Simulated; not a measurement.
# GaAs (F-43m): band structure, by script

Wanted for GaAs (F-43m): a band structure.

Program: the Python package of the program. Level of theory: DFT PBE, plane waves, PAW. These are calculated values, not measurements.

**Measured values to compare with.**

From “Evidence of valence band perturbations in GaAsN/GaAs(001): A combined variable-angle spectroscopic ellipsometry and modulated photoreflectance investigation”, 2008, arxiv:0805.2212, for a bulk crystal of GaAs at 300 K: band gap 1.418 ± 0.005 eV (direct).

The results are compared with them further down.

### 1 The system

It takes space group F-43m (No. 216, cubic). The conventional cell has a = 5.654 Å, b = 5.654 Å, c = 5.654 Å, α = 90.00°, β = 90.00°, γ = 90.00°. Ga (site symmetry -43m) has 4 As at 2.45 Å as nearest neighbours. As (site symmetry -43m) has 4 Ga at 2.45 Å as nearest neighbours.

No structure file is read: the coordinates are typed or built in the script.

### 2 The script

bands_gaas.py

```python
"""Bands of GaAs along a path through the zone."""

import dft as az
import matplotlib.pyplot as plt
import numpy as np
import pandas as pd

lattice = az.Lattice.of(
    [0.0, 2.82685, 2.82685],
    [2.82685, 0.0, 2.82685],
    [2.82685, 2.82685, 0.0],
)
sites = [
    ("Ga", [0.0, 0.0, 0.0]),
    ("As", [0.25, 0.25, 0.25]),
]
structure = az.Crystal(lattice=lattice)
for symbol, position in sites:
    structure = structure.atom(symbol, position)

# high-symmetry points in fractions of the reciprocal vectors
path = [
    ("K", (-0.375, 0.0, 0.375)),
    ("G", (0.0, 0.0, 0.0)),
    ("L", (0.0, 0.0, 0.5)),
    ("W", (-0.5, -0.25, 0.25)),
    ("X", (-0.5, -0.5, 0.0)),
]
setup = (
    structure.calculation()
    .kpoints(length=17)
    .occupations("fixed")
    .functional("PBE")
    .band_structure([point for _, point in path], intervals=6)
    .scf(extra_bands=6)
    .forces()
)
history = []
done = setup.session().plan().execute(on_event=lambda event: history.append(event["data"]["dr2_ev"]) if event["event"] == "scf_iter" else None)
summary = done.report
print("density residual by iteration (eV):", " ".join(f"{value:.1e}" for value in history[:40]))

n_atoms = len(summary["lattice"]["sites"])
print("F =", round(summary["free_energy_ev"], 4), "eV for", n_atoms, "atoms")
print("E(sigma -> 0) =", round(summary["energy_sigma0_ev"], 4), "eV, TS =", round(summary["entropy_ts_ev"], 5), "eV")
print("closed by", summary["closed_by"], "after", summary["n_iterations"], "iterations")

# forces, one row an atom
table = pd.DataFrame(summary["forces_ev_ang"], columns=["fx", "fy", "fz"])
table.insert(0, "atom", [site["symbol"] for site in summary["lattice"]["sites"]])
print(table.round(4).to_string())

bands = done.band_structure()
fermi = bands.fermi_energy_ev
print(f"zero of the bands: {fermi:.3f} eV, the Fermi level found on the SCF mesh")
reciprocal = 2 * np.pi * np.linalg.inv(done.lattice.cell_ang).T
steps = np.linalg.norm(np.diff(bands.kpoints_frac @ reciprocal, axis=0), axis=1)
distance = np.concatenate([[0], np.cumsum(steps)])
fig, ax = plt.subplots(figsize=(5, 4))
for channel, colour in zip(bands.channels, ("C0", "C3")):
    ax.plot(distance, channel.eigenvalues_ev - fermi, colour, lw=1)
ax.set_xticks(distance[::6], [label for label, _ in path])
ax.set(ylim=(-4, 4), ylabel="E - E_F (eV)", xlim=(0, distance[-1]))
ax.grid(axis="x")
fig.savefig("bands.png", dpi=100)
first = bands.channels[0].eigenvalues_ev - fermi
near = np.argsort(np.abs(first.mean(axis=0)))[:4]
for band in sorted(near):
    print(f"band {band + 1}: {first[:, band].min():.3f} to {first[:, band].max():.3f} eV")
```

### 3 The run

Command:

```bash
$ python bands_gaas.py
```

Log:

```text
DeckWarning: basis.ecutwfc = 420 eV, auto-derived from the records' recommended cutoffs: set by Ga (normal level)
density residual by iteration (eV): 6.7e-04 1.8e-04 2.2e-05 2.2e-06 3.1e-07 8.9e-09
F = -8639.7758 eV for 2 atoms
E(sigma -> 0) = -8639.7758 eV, TS = 0.0 eV
closed by deck_thresholds after 6 iterations
  atom   fx   fy   fz
0   Ga  0.0 -0.0 -0.0
1   As -0.0  0.0  0.0
zero of the bands: 8.203 eV, the Fermi level found on the SCF mesh
band 13: -3.910 to 0.000 eV
band 14: -3.345 to 0.000 eV
band 15: 0.511 to 4.617 eV
band 16: 1.655 to 6.022 eV
```

(Warnings from the package without file and line.)

Wall time 2.6 s (1 thread of Arm Neoverse V2, shared host); peak memory 0.42 GiB.

Lines on the test bed's own set-up are left out of the output.

### 4 Size and end state of the run

From the engine's report, whether the script printed it or not:

```csv
item,value
SCF cycles in all,6
k-points solved,10
plane waves,893
bands,20
valence electrons,28
free energy (eV),-8639.77580
Fermi level (eV),8.203
"lowest empty less highest filled level on the mesh, by band count (eV)",0.511
```

### 5 Bands along the path

The run's results hold a band table, bands.tsv.

bands.tsv at the labelled points (eV, zero at the valence-band top; the bands nearest the gap):

| point | band 11 | band 12 | band 13 | band 14 | band 15 | band 16 | band 17 | band 18 |
| --- | --- | --- | --- | --- | --- | --- | --- | --- |
| K | -10.26 | -6.63 | -3.86 | -2.26 | 1.96 | 4.63 | 7.95 | 8.06 |
| Γ | -12.73 | 0.00 | 0.00 | 0.00 | 0.51 | 3.73 | 3.73 | 3.73 |
| L | -10.96 | -6.64 | -1.14 | -1.14 | 0.99 | 4.63 | 4.63 | 7.75 |
| W | -10.17 | -6.64 | -3.54 | -3.34 | 4.62 | 4.72 | 5.40 | 6.04 |
| X | -10.22 | -6.82 | -2.68 | -2.68 | 1.46 | 1.66 | 10.17 | 10.17 |

Highest filled and lowest empty level along the path:

```
distance (1/Å)  highest filled (eV)  lowest empty (eV)
          0.00                -2.26               1.96
          0.79                -0.28               2.29
          1.50                -0.38               1.63
          2.14                -1.14               0.99
          2.67                -2.46               3.60
          3.11                -3.20               3.27
          3.48                -2.68               1.46
```

### 6 The same input on the command line

Run from a file, the same calculation prints its log.

input.yaml

```yaml
crystal:
  lattice:
    - [0.0, 2.82685, 2.82685]
    - [2.82685, 0.0, 2.82685]
    - [2.82685, 2.82685, 0.0]
  atoms:
    - { symbol: Ga, position: [0.0, 0.0, 0.0] }
    - { symbol: As, position: [0.25, 0.25, 0.25] }
kpoints:
  mp_grid: { grid: [5, 5, 5] }
  band_path:
    path:
      - [-0.375, 0.0, 0.375]
      - [0.0, 0.0, 0.0]
      - [0.0, 0.0, 0.5]
      - [-0.5, -0.25, 0.25]
      - [-0.5, -0.5, 0.0]
    npoints: 6
hamiltonian:
  xc: pbe
scf:
  n_extra_bands: 6
  occupations: { method: fixed }
output:
  forces: true
```

Command:

```bash
$ dft run input.yaml --threads 1 --pin off --max-ram 3072MiB --backend cpu --events-out ev --progress --plain --runs-dir out
```

Log, shortened:

```text
Warning: RAYON_NUM_THREADS=1 ignored (pool sized by the plan → 1); use --threads N
scf.n_extra_bands = 6 over 14 filled bands (N_el = 28.0): the run solves 20 bands
[...]
Pseudopotentials: kind: paw
Pseudopotential: Ga, paw, valence charge 13, recommended cutoff 420 eV (normal), Ga.paw
Pseudopotential: As, paw, valence charge 15, recommended cutoff 420 eV (normal), As.paw
Functional definition: PBE
[...]
Crystal: 2 atoms, lattice volume = 45.179 Å³
Basis set: ecut = 420 eV, 893 PW (Γ), exchange–correlation on 54×54×54 points (8 copies of the dense FFT grid, shifted against one another)
Bands: 20, of which v1, the nominal top of the filled ones, is band 14 counted from 1 (13 counted from 0)
Symmetry: 24 space group operations
Space group: F-43m (ITA 216), of the structure as read, at distance tolerance 3.6e-5 Å
k-points: 10 of 125 (time reversal used)
[...]
SCF iter   1: F=—  HF=-8639.776510 eV  |F-HF|=—  |Δ(HF+E_count)|=         —  Δρ=1.31e-3  dr2=6.74e-4  ethr=1.77e-3  ⟨swp⟩=4.5  Hψ=810  notcnv=0  defer=34
[...]
SCF iter   6: F=-8639.775804 eV  HF=-8639.775804 eV  |F-HF|=3.42e-8  |Δ(HF+E_count)|=   2.32e-7  Δρ=5.66e-6  dr2=8.88e-9  ethr=3.57e-10  ⟨swp⟩=8.8  Hψ=1087  notcnv=0
[...]
NSCF: frozen V_eff on 25 k-points
SCF converged after 6 iterations
Free energy (F): -8639.775804 eV
[...]
E sigma→0 (E₀):  -8639.775804 eV
Fermi energy:    8.202935 eV
[...]
--- Forces (eV/Å), atoms counted from 1 ---
  atom   1  Ga     0.00000000    -0.00000000    -0.00000000
  atom   2  As    -0.00000000     0.00000000     0.00000000
[...]
--- Band table (eV; the first three rows and the last of 10) ---
  k-point 0: bands = ["-26.9092", "-26.9092", "-26.9092", "-26.8995", "-26.8995", "-6.6039", "-6.6039", "-6.6039", "-6.5256", "-6.5256", "-4.5258", "8.2029", "8.2029", "8.2029", "8.7137", "11.9282", "11.9282", "11.9282", "15.7950", "18.3520"]
[...]
```

Run time: 1.6 s. Hardware: 1 thread of Arm Neoverse V2, shared host; peak memory 0.27 GiB.

Script and command line differ by 0.000 meV in the energy.

### 7 Results

| quantity | value |
| --- | --- |
| free energy | -8639.7758 eV (-4319.8879 eV/atom) |
| largest force | 0.000 eV/Å |
| gap on the path | 0.51 eV, direct |
| valence top / conduction bottom | at Γ / at Γ |

**Reading.** The path gives a gap of 0.51 eV, direct (valence top at Γ, conduction bottom at Γ); points off the path could narrow it. Against the measured gap of GaAs, 1.418 eV (direct; 300 K; “Evidence of valence band perturbations in GaAsN/GaAs(001): A combined variable-angle spectroscopic ellipsometry and modulated photoreflectance investigation”, 2008, arxiv:0805.2212), the calculated 0.51 eV is off by -64.0 %. 3 values of this kind are on record (1.412 to 1.51 eV); this one was drawn at random among those near their median, those with a stated uncertainty first. Semilocal functionals underestimate gaps, which is the main cause of such a shortfall; excitons and temperature, left out, lower measured gaps and so can't explain it. All forces vanish by symmetry. Notes:
- Under fixed occupations the level called the Fermi level is the highest filled one on the SCF mesh; off the mesh a filled band can lie a little above it.
- Levels are Kohn-Sham eigenvalues on this mesh, without spin-orbit coupling.
